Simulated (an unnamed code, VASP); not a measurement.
## Hf33O64 (start site: Hf_i (6-fold void)) in two plane-wave programs

One calculation is typed for both programs; each brings its own data sets. How far apart do they land? The cell is taken from a series of runs on this material, whose earlier steps may have relaxed, scaled, displaced or heated it; both programs get it as it stands.

Program: the unnamed code. Level of theory: plane waves, with VASP 6.6.1 beside it; PBEsol. Results are calculated unless marked as measured.

**1. Set-up**

The cell holds 97 atoms: 33 Hf and 64 O. Cell: a = 10.229 Å, b = 10.363 Å, c = 10.593 Å, α = 90.0°, β = 99.5°, γ = 90.0°. It derives from HfO2 (HfO2 (P2_1/c)). Nearest the centre at fractional (0.435, 0.235, 0.483): Hf33 at 0.16 Å, O47 at 1.96 Å, O78 at 2.03 Å, O44 at 2.04 Å, O40 at 2.07 Å, O73 at 2.08 Å, O35 at 2.40 Å, O34 at 2.43 Å. The cell carries charge +4.

**2. VASP: single point, PBEsol, pair 1**

With cell and atoms fixed, the geometry can't cause a difference; cores, projectors, grids and the points listed under the comparison can.

Lines of VASP's logs that name or quote its potential files are left out.

The input, INCAR:

```
SYSTEM = Hf33O64
PREC = Accurate
ENCUT = 520
EDIFF = 1E-06
NELM = 120
ISMEAR = -1
SIGMA = 0.01
LREAL = Auto
ALGO = Normal
GGA = PS
NELECT = 710
NBANDS = 424
LASPH = .TRUE.
LORBIT = 11
LWAVE = .FALSE.
LCHARG = .FALSE.
ISIF = 2
ISYM = 0
GGA_COMPAT = .FALSE.
EFERMI = MIDGAP
NCORE = 2
```

The input, POSCAR:

```
Hf33O64
1.0
   10.2294504898      0.0000000000      0.0087819208
    0.0000000000     10.3626286749      0.0000000000
   -1.7504376039      0.0000000000     10.4476751421
Hf O
33 64
Direct
    0.1286378876      0.2310988771      0.3554404284
    0.3560407144      0.4986481922      0.3926242201
    0.3628524119      0.2710016183      0.1459428563
[... 3 atom lines left out ...]
    0.3401562890      0.2733140249      0.6873632795
    0.1328523302      0.0179795302      0.6089199213
[... 1 atom line left out ...]
    0.3578165135      0.9612997977      0.3954914408
[... 5 atom lines left out ...]
    0.1346287527      0.5247170487      0.6048601397
    0.6675837466      0.2299194877      0.3368787350
[... 3 atom lines left out ...]
    0.6424821384      0.2314241398      0.8511790028
[... 1 atom line left out ...]
    0.8624988971      0.2700301400      0.6422487124
    0.6450586042      0.0136831394      0.6033686081
[... 7 atom lines left out ...]
    0.6380097347      0.5194955464      0.6018550767
    0.4351158295      0.2289385079      0.4701413038
    0.2359050228      0.3608382980      0.4922928817
    0.3023452871      0.1413579164      0.2979196338
[... 1 atom line left out ...]
    0.2314242372      0.3860797971      0.2434434308
    0.0488235917      0.1700859571      0.1706332958
    0.4654274245      0.4174008856      0.0808934722
    0.4785166358      0.3379455164      0.3284043039
    0.0414891744      0.0787677343      0.4225949721
[... 1 atom line left out ...]
    0.2704471965      0.1252489924      0.7776605044
    0.2846945443      0.1248417702      0.5303844909
    0.2118930310      0.3879596500      0.7515957441
    0.0383760732      0.1700844663      0.6740518249
    0.4666859914      0.4017084594      0.5704408590
    0.4658785557      0.3386102810      0.8334307442
[... 1 atom line left out ...]
    0.2234882935      0.8672737754      0.4902669053
    0.2740129927      0.6311317269      0.2587774950
[... 1 atom line left out ...]
    0.2239059141      0.8857979599      0.2399036349
[... 2 atom lines left out ...]
    0.4666938648      0.8326097151      0.3245588295
[... 3 atom lines left out ...]
    0.2758096079      0.6262384918      0.5103511234
[... 2 atom lines left out ...]
    0.4695357738      0.9119333131      0.5731524401
[... 2 atom lines left out ...]
    0.7254386983      0.3681157981      0.4835455266
    0.7900318653      0.1167822828      0.2510501793
[... 1 atom line left out ...]
    0.7306211454      0.3770543661      0.2313853925
    0.5416624542      0.1672019907      0.1718366269
[... 2 atom lines left out ...]
    0.5423773325      0.0860682842      0.4194556123
[... 1 atom line left out ...]
    0.7707636445      0.1182402755      0.7537217446
    0.7811034641      0.1271392123      0.5035145744
    0.7219543925      0.3774257661      0.7338350640
    0.5284088322      0.1717970989      0.6560406947
[... 2 atom lines left out ...]
    0.5340978059      0.0864028541      0.9161917992
    0.7245282323      0.8707821607      0.4878877630
[... 6 atom lines left out ...]
    0.5334477375      0.5846655639      0.4214933056
[... 4 atom lines left out ...]
    0.5310844985      0.6589216523      0.6727775083
[... 2 atom lines left out ...]
    0.5328683332      0.5849738995      0.9242118560
```

The input, KPOINTS:

```
Points of the shifted mesh
1
Reciprocal
 0.2500000000  0.2500000000  0.2500000000 1
```

PAW data sets: Hf_pv and O (PBE family, release 64).

Started as:

```console
$ mpirun -np 8 vasp_std
```

The log of the run:

```text
[banner, memory and clock lines left out]
running    8 mpi-ranks, on    1 nodes
[...]
|                                                                             |
|               ----> ADVICE to this user running VASP <----                  |
|                                                                             |
|     You enforced a specific xc type in the INCAR file but a different       |
|     [... a line on the potential file left out ...]
|     I HOPE YOU KNOW WHAT YOU ARE DOING!                                     |
|                                                                             |

 LDA part: xc-table for (Slater+PW92), standard interpolation
 POSCAR, INCAR and KPOINTS ok, starting setup
[...]
entering main loop
       N       E                     dE             d eps       ncg     rms          rms(c)
DAV:   1     0.505636812593E+04    0.50564E+04   -0.40230E+05   848   0.168E+03
DAV:   2    -0.789323513044E+03   -0.58457E+04   -0.56348E+04  1024   0.449E+02
DAV:   3    -0.119575010666E+04   -0.40643E+03   -0.40377E+03   976   0.105E+02
DAV:   4    -0.120462588541E+04   -0.88758E+01   -0.88399E+01   984   0.162E+01
DAV:   5    -0.120486318851E+04   -0.23730E+00   -0.23681E+00   984   0.235E+00BRMIX: very serious problems
 the old and the new charge density differ
 old charge density:   714.00000 new  710.00000
    0.320E+02
DAV:   6    -0.105370403436E+04    0.15116E+03   -0.82676E+02   952   0.418E+01    0.265E+02
DAV:   7    -0.105051975988E+04    0.31843E+01   -0.60936E+01   984   0.143E+01    0.106E+02
DAV:   8    -0.105027947201E+04    0.24029E+00   -0.49771E+00  1064   0.349E+00    0.125E+01
DAV:   9    -0.105001150889E+04    0.26796E+00   -0.87401E-01   968   0.190E+00    0.878E+00
[...]
DAV:  15    -0.105001347672E+04   -0.45085E-05   -0.26787E-05   976   0.118E-02    0.102E-01
DAV:  16    -0.105001347130E+04    0.54223E-05   -0.16618E-05  1104   0.845E-03    0.310E-02
DAV:  17    -0.105001347202E+04   -0.72393E-06   -0.27182E-06   672   0.389E-03
   1 F= -.10500135E+04 E0= -.10500135E+04  d E =0.000000E+00
```

Parts of OUTCAR (step 2):

```text
  FREE ENERGIE OF THE ION-ELECTRON SYSTEM (eV)
  ---------------------------------------------------
  free  energy   TOTEN  =     -1050.0134720221 eV

  energy  without entropy=    -1050.0134720221  energy(sigma->0) =    -1050.01347202
```

The cell is charged against a uniform background. Harder data sets than Hf_pv exist (the GW ones), and pressures, volumes and forces can shift noticeably with them.

**3. The unnamed code: single point, PBEsol, pair 1**

The unnamed code runs on its PAW soft_1 files.

The same cell, functional, mesh and smearing now go to the unnamed code.

The input, input.yaml:

```yaml
crystal:
  checkpoint: "../qp4.relax.run"
  host: checkpoint
total_charge: 4
basis:
  ecutwfc: 420
  xc_grid: 2
hamiltonian:
  xc: pbesol
  pseudopotentials: { kind: paw, paw: { folder: soft_1 }, xc_functional: pbe }
kpoints:
  mp_grid: { grid: [1, 1, 1], shift: [0.25, 0.25, 0.25] }
scf:
  occupations: { method: fermi_dirac, width: 0.01 }
  max_iter: 100
output:
  forces: true
  eigenvalues: true
  charged_corrections:
    epsilon: [[5.04, 0.0, 0.14], [0.0, 5.06, 0.0], [0.14, 0.0, 4.74]]
    static_epsilon: [[21.35, 0.0, 1.58], [0.0, 19.46, 0.0], [1.58, 0.0, 15.71]]
    defect_position: [0.434648, 0.235182, 0.483403]
checkpoint:
  write: "../qp4.pbesol.run"
  compress: false
  write_wavefunctions: false
  write_every: 100000
```

Started as:

```console
$ dft run input.yaml --threads 32 --pin off --max-ram 56524MiB --backend cuda --events-out ev --progress --plain --runs-dir out --max-vram 78GiB
```

The log of the run:

```text
crystal.checkpoint: the structure is that of <dir>, a `relax` run, at its step 7: its result, under r2scan at a charge of 4 e; 97 atoms read, 0 with a starting moment; this deck's functional is pbesol [...]
Engine: dft, aarch64-unknown-linux-gnu
[...]
Pseudopotential: Hf, paw, valence charge 26, recommended cutoff 420 eV (normal), soft_1/Hf.paw
Pseudopotential: O, paw, valence charge 6, recommended cutoff 420 eV (normal), soft_1/O.paw
Functional definition: PBEsol
[...]
Crystal: 97 atoms, lattice volume = 1107.655 Å³
Basis set: ecut = 420 eV, 21675 PW (Γ), exchange–correlation on 144×144×144 points (8 copies of the dense FFT grid, shifted against one another)
Bands: 743, of which v1, the nominal top of the filled ones, is band 619 counted from 1 (618 counted from 0)
[...]
preconditioner: auto → Resta (q_TF=auto, 2.779 Å⁻¹)  ε∞=4.9  [insulator: Δε(μ)=0.946 eV  Ē_g=19.403 eV  σ=0.010 eV  W_gap=1.00  n_scr=414 (ndim 8)  ℏωp=38.2 eV  f_vac=0.008  D(μ)=0.00/eV (n_scr^D=0)   [...]
SCF iter   2: F=—  HF=-550905.188454 eV  |F-HF|=—  |Δ(HF+E_count)|=    3.03e1  Δρ=4.80e-2  dr2=2.93e1  ethr=3.10e-3  ⟨swp⟩=3.0  Hψ=1480  notcnv=0  defer=119
[...]
automatic band count: iteration 6 solves 718 bands in place of 743: the levels show a gap, and the empty bands left out lie too high to hold charge; the band table lists the bands solved (type scf.n_e [...]
[...]
SCF iter  11: F=—  HF=-550893.936643 eV  |F-HF|=—  |Δ(HF+E_count)|=   1.06e-6  Δρ=1.03e-5  dr2=1.07e-6  ethr=4.60e-10  ⟨swp⟩=3.0  Hψ=1289  notcnv=0  defer=94
SCF iter  12: F=—  HF=-550893.936643 eV  |F-HF|=—  |Δ(HF+E_count)|=   3.85e-7  Δρ=4.31e-6  dr2=2.09e-7  ethr=8.62e-11  ⟨swp⟩=3.0  Hψ=1284  notcnv=0  defer=94
[...]
SCF 1 converged in 13 iterations: F = -550893.936643 eV  dr2 = 2.85e-8
[...]
SCF converged after 13 iterations
[...]
```

The job ended after 2.7 s (1 × NVIDIA GB200 (shared by up to 2 runs) with 32 threads of Arm Neoverse V2, shared host; peak memory 1.3 GiB).

**4. Comparison**

Known differences besides the potentials themselves: the cutoff is 420 eV in the unnamed code and 520 eV in VASP (PREC = Accurate, projectors in real space); the unnamed code makes its cores anew for this functional, VASP keeps those of its PBE data sets. Total energies have different zeros and are not compared.

Compared:

```
              quantity  unnamed  VASP  difference
gap on the k mesh (eV)   3.204  3.160      +0.044
```

Forces on 8 of the 97 atoms, those with the largest forces and the largest differences (eV/Å; atoms numbered as in POSCAR):

```
atom         unnamed x, y, z            VASP x, y, z
 Hf1    0.128, -0.057, 0.038   0.087, -0.072, -0.060
 Hf2   -0.077, -0.119, 0.032   -0.050, -0.075, 0.061
 Hf4     0.056, 0.057, 0.007    0.012, 0.051, -0.127
 Hf6  -0.079, -0.083, -0.025   -0.037, -0.077, 0.055
 Hf9    0.096, -0.062, 0.007   0.052, -0.083, -0.067
Hf24    0.015, 0.118, -0.030   -0.002, 0.092, -0.076
 O40    0.036, 0.051, -0.096  -0.023, -0.037, -0.061
 O73   0.061, -0.090, -0.024    0.019, -0.022, 0.069
```

The forces differ by 37 meV/Å r.m.s., which is 82.4 % of the r.m.s. force of 0.044 eV/Å (both taken over all components). A gap on the mesh is an upper bound, since the band edges may lie between its points; neither run holds spin-orbit coupling, which can move the band edges of a compound of Hf. The cell carries a charge of +4 e against a uniform background, so its pressure also hangs on how the neutralising background is counted, and in a defect's cell a gap may be the spacing between its levels.

**5. VASP: single point, PBEsol, pair 2**

With cell and atoms fixed, the geometry can't cause a difference; cores, projectors, grids and the points listed under the comparison can.

Changes to INCAR since step 2:

```diff
@@ -10,3 +10,3 @@
 GGA = PS
-NELECT = 710
+NELECT = 712
 NBANDS = 424
```

The input, POSCAR:

```
Hf33O64
1.0
   10.2294504898      0.0000000000      0.0087819208
    0.0000000000     10.3626286749      0.0000000000
   -1.7504376039      0.0000000000     10.4476751421
Hf O
33 64
Direct
    0.1327596186      0.2294702171      0.3560136224
    0.3593359197      0.4947798558      0.3922407965
    0.3607043526      0.2747261398      0.1455160920
[... 3 atom lines left out ...]
    0.3438522377      0.2709826828      0.6763682876
    0.1355753899      0.0182982181      0.6072337023
[... 1 atom line left out ...]
    0.3609940426      0.9671228982      0.3987132163
[... 5 atom lines left out ...]
    0.1360118771      0.5222107005      0.6044311584
    0.6533260991      0.2295129727      0.3366439485
[... 3 atom lines left out ...]
    0.6398432287      0.2317245257      0.8518419216
[... 1 atom line left out ...]
    0.8613466473      0.2689954952      0.6425755717
    0.6426837091      0.0139829290      0.6032496940
[... 7 atom lines left out ...]
    0.6387545427      0.5215458203      0.6031576142
    0.4422398241      0.2356648057      0.4720412975
    0.2375243360      0.3604874090      0.4903845091
    0.3055989431      0.1451914005      0.2939968004
[... 1 atom line left out ...]
    0.2259479900      0.3862008998      0.2410737007
    0.0477407635      0.1682709125      0.1719638317
    0.4648029499      0.4186493678      0.0778393646
    0.4783544577      0.3545682022      0.3200210109
    0.0377611322      0.0808257671      0.4229380416
[... 1 atom line left out ...]
    0.2698344736      0.1205620201      0.7725332755
    0.2819588769      0.1181756073      0.5225881421
    0.2109937512      0.3870292055      0.7485240675
    0.0359816552      0.1679327500      0.6733949710
    0.4674452265      0.4106202741      0.5755900633
    0.4647891773      0.3355579432      0.8353841507
[... 1 atom line left out ...]
    0.2229710738      0.8652854077      0.4912382796
    0.2728935884      0.6305365150      0.2586473150
[... 1 atom line left out ...]
    0.2246140831      0.8887162096      0.2406645887
[... 2 atom lines left out ...]
    0.4651566401      0.8305326544      0.3257623956
[... 3 atom lines left out ...]
    0.2750519947      0.6260107421      0.5112640110
[... 2 atom lines left out ...]
    0.4677691743      0.9124384164      0.5780181695
[... 2 atom lines left out ...]
    0.7220442784      0.3684030511      0.4850393910
    0.7860386478      0.1171225717      0.2518171149
[... 1 atom line left out ...]
    0.7308659785      0.3777443794      0.2325047074
    0.5373512684      0.1688242471      0.1683568713
[... 2 atom lines left out ...]
    0.5445780997      0.0730214387      0.4185830384
[... 1 atom line left out ...]
    0.7716025522      0.1187548319      0.7556990707
    0.7793935044      0.1274673055      0.5065217697
    0.7225621669      0.3777474596      0.7358578919
    0.5312678417      0.1721314862      0.6588285049
[... 2 atom lines left out ...]
    0.5347030934      0.0836726346      0.9162635964
    0.7252086254      0.8693640890      0.4892368351
[... 6 atom lines left out ...]
    0.5341820267      0.5903829727      0.4257879648
[... 4 atom lines left out ...]
    0.5328039171      0.6621598165      0.6742562871
[... 2 atom lines left out ...]
    0.5337182675      0.5839535114      0.9230991311
```

KPOINTS is that of step 2.

Started as:

```console
$ mpirun -np 8 vasp_std
```

The log of the run:

```text
[banner, memory and clock lines left out]
running    8 mpi-ranks, on    1 nodes
[...]
[... a notice as in an earlier step ...]

 LDA part: xc-table for (Slater+PW92), standard interpolation
 POSCAR, INCAR and KPOINTS ok, starting setup
[...]
entering main loop
       N       E                     dE             d eps       ncg     rms          rms(c)
DAV:   1     0.508591307959E+04    0.50859E+04   -0.40366E+05   848   0.169E+03
DAV:   2    -0.773738242735E+03   -0.58597E+04   -0.56565E+04  1016   0.451E+02
DAV:   3    -0.118321816787E+04   -0.40948E+03   -0.40686E+03   984   0.105E+02
DAV:   4    -0.119189516253E+04   -0.86770E+01   -0.86422E+01   976   0.161E+01
DAV:   5    -0.119212610340E+04   -0.23094E+00   -0.23045E+00   984   0.233E+00BRMIX: very serious problems
 the old and the new charge density differ
 old charge density:   714.00000 new  712.00000
    0.318E+02
DAV:   6    -0.104152396216E+04    0.15060E+03   -0.82932E+02   968   0.417E+01    0.263E+02
DAV:   7    -0.103832648977E+04    0.31975E+01   -0.59801E+01   984   0.142E+01    0.106E+02
DAV:   8    -0.103812825358E+04    0.19824E+00   -0.50014E+00  1064   0.353E+00    0.124E+01
DAV:   9    -0.103786293296E+04    0.26532E+00   -0.93728E-01   960   0.198E+00    0.866E+00
[...]
DAV:  15    -0.103786326675E+04   -0.14750E-04   -0.41378E-05   976   0.125E-02    0.410E-02
DAV:  16    -0.103786326501E+04    0.17420E-05   -0.78028E-06   920   0.602E-03    0.138E-02
DAV:  17    -0.103786326538E+04   -0.36745E-06   -0.18913E-06   576   0.265E-03
   1 F= -.10378633E+04 E0= -.10378633E+04  d E =-.328967E-16
```

Parts of OUTCAR (step 5):

```text
  FREE ENERGIE OF THE ION-ELECTRON SYSTEM (eV)
  ---------------------------------------------------
  free  energy   TOTEN  =     -1037.8632653785 eV

  energy  without entropy=    -1037.8632653785  energy(sigma->0) =    -1037.86326538
```

The run ends at a pressure of -4.71 GPa, with forces up to 0.28 eV/Å.

**6. The unnamed code: single point, PBEsol, pair 2**

The same cell, functional, mesh and smearing now go to the unnamed code.

The cell is taken from a series of runs on this material, whose earlier steps may have relaxed, scaled, displaced or heated it; both programs get it as it stands.

Changes to input.yaml since step 3:

```diff
@@ -1,5 +1,5 @@
 crystal:
-  checkpoint: "../qp4.relax.run"
+  checkpoint: "../qp2.relax.run"
   host: checkpoint
-total_charge: 4
+total_charge: 2
 basis:
@@ -23,3 +23,3 @@
 checkpoint:
-  write: "../qp4.pbesol.run"
+  write: "../qp2.pbesol.run"
   compress: false
```

Started as:

```console
$ dft run input.yaml --threads 32 --pin off --max-ram 56524MiB --backend cuda --events-out ev --progress --plain --runs-dir out --max-vram 78GiB
```

The log of the run:

```text
[...]
Crystal: 97 atoms, lattice volume = 1107.655 Å³
Basis set: ecut = 420 eV, 21675 PW (Γ), exchange–correlation on 144×144×144 points (8 copies of the dense FFT grid, shifted against one another)
Bands: 744, of which v1, the nominal top of the filled ones, is band 620 counted from 1 (619 counted from 0)
[...]
SCF iter   2: F=—  HF=-550872.399997 eV  |F-HF|=—  |Δ(HF+E_count)|=    2.74e1  Δρ=4.69e-2  dr2=3.35e1  ethr=3.10e-3  ⟨swp⟩=3.0  Hψ=1486  notcnv=0  defer=119
[...]
SCF iter  11: F=—  HF=-550861.476842 eV  |F-HF|=—  |Δ(HF+E_count)|=   7.83e-6  Δρ=1.27e-5  dr2=1.84e-6  ethr=8.32e-10  ⟨swp⟩=3.0  Hψ=1401  notcnv=0  defer=95
SCF iter  12: F=—  HF=-550861.476843 eV  |F-HF|=—  |Δ(HF+E_count)|=   6.10e-7  Δρ=4.96e-6  dr2=3.23e-7  ethr=1.49e-10  ⟨swp⟩=3.0  Hψ=1251  notcnv=0  defer=95
[...]
SCF 1 converged in 13 iterations: F = -550861.476843 eV  dr2 = 2.91e-8
[...]
SCF converged after 13 iterations
[...]
```

The job ended after 2.6 s (1 × NVIDIA GB200 (shared by up to 2 runs) with 32 threads of Arm Neoverse V2, shared host; peak memory 1.3 GiB).

**7. Differences**

Both answers:

```
              quantity  unnamed  VASP  difference
gap on the k mesh (eV)   0.754  0.753      +0.001
```

Forces on 8 of the 97 atoms, those with the largest forces and the largest differences (eV/Å; atoms numbered as in POSCAR):

```
atom         unnamed x, y, z            VASP x, y, z
 Hf4     0.052, 0.046, 0.011    0.004, 0.036, -0.117
 Hf7    -0.214, 0.068, 0.229    -0.143, 0.056, 0.233
Hf33  -0.100, -0.132, -0.243  -0.122, -0.125, -0.175
 O34    0.156, -0.069, 0.067    0.195, -0.098, 0.043
 O40    0.060, -0.071, 0.046   -0.024, -0.156, 0.092
 O44     0.116, 0.150, 0.003     0.125, 0.161, 0.004
 O47  -0.079, -0.124, -0.038  -0.063, -0.161, -0.120
 O73    0.028, 0.104, -0.046    -0.031, 0.178, 0.044
```

The forces differ by 36 meV/Å r.m.s., which is 65.1 % of the r.m.s. force of 0.056 eV/Å (both taken over all components). A gap on the mesh is an upper bound, since the band edges may lie between its points; neither run holds spin-orbit coupling, which can move the band edges of a compound of Hf. The cell carries a charge of +2 e against a uniform background, so its pressure also hangs on how the neutralising background is counted, and in a defect's cell a gap may be the spacing between its levels.

**8. What came out**

```yaml
r_m_s_force_difference_single_point_pbesol_pair_1: 37 meV/Å
difference_in_gap_on_the_k_mesh_single_point_pbesol_pair_1: 0.044 eV
r_m_s_force_difference_single_point_pbesol_pair_2: 36 meV/Å
```

What this shows: The r.m.s. force difference is 37 meV/Å (single point, PBEsol, pair 1), beyond the 12 meV/Å picked in this series as the mark of a large difference. The data sets hold unlike numbers of valence electrons (1238 in the unnamed code and 710 in VASP and 1240 in the unnamed code and 712 in VASP), so part of the differences may come from the potentials. What causes the difference of the single point, PBEsol, pair 1 pair stays open here. What causes the difference of the single point, PBEsol, pair 2 pair stays open here. How closely two codes agree says nothing of how well the functional describes the real material.

[Lines on the potential files, build, host, timing and source positions are cut from VASP's logs without a mark.]

[Logs are printed without paths, hosts, clocks, repeated set-up lines and the standing remarks that a program may print on its own settings, such as how far it seeks lower states.]

[Hosts, paths, dates, database ids (printed as entryN), source tags and the programs' standing remarks are cut or masked in the printed files.]

[VASP runs that did not converge can be left out without a line of their own.]
